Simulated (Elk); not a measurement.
An Elk run on NbRu with settings drawn from a wide range, so not all are converged; totals and levels move with the basis, and no second program has checked them. All numbers below come from DFT, LDA (Perdew-Zunger), all-electron APW+lo, Dirac cores, scalar-relativistic bands (Elk 11.2.3 with local patches). Elk's input is in atomic units.

Command: `OMP_NUM_THREADS=1 elk` The run took 42 s on 1 thread of Arm Neoverse V2, with other jobs on the host, peak memory 0.06 GiB.

```
tasks
  0
  110
  115

xctype
  2

rgkmax
  8.5

gmaxvr
  10

lmaxapw
  8

lmaxo
  8

lmaxi
  2

nrmtscf
  2

nempty
  4

epspot
  1e-05

epsengy
  0.0001

maxscl
  100

swidth
  0.004

stype
  1

lradstp
  4

mixtype
  3

hmaxvr
  4

tforce
  .false.

sppath
  './'

avec
  5.74378138143 0.00000000000 0.00000000000
  0.00000000000 5.74378138143 0.00000000000
  0.00000000000 0.00000000000 6.47132702307

atoms
  2
  'Nb.in'
  1
  0.000000000000 0.000000000000 0.000000000000   0.000 0.000 0.000
  'Ru.in'
  1
  0.500000000000 0.500000000000 0.500000000000   0.000 0.000 0.000

ngridk
  9 9 8
```

Muffin-tin radii in the species files: Nb 2.12, Ru 2.12 bohr.

The geometry is COD entry 1538200, unchecked; take it as a test cell. The listed cell was then made from it by scaling, straining or moving an atom.

Spin polarisation is left out, and whether a magnetic state lies lower isn't shown here.

Problem. What does the run give?

Solution. It converged; total energy -8343.8913 Ha, charge error 0.0000 e; sphere charges Nb1 37.78, Ru2 41.39 e; gap none; Nb1 core levels 1s 18770.1, 2s 2623.1, 2p1/2 2408.7, 2p3/2 2313.1, 3s 434.4, 3p1/2 353.7, 3p3/2 338.2, 3d3/2 195.1, 3d5/2 192.2 eV below the Fermi level; 17 SCF iterations.
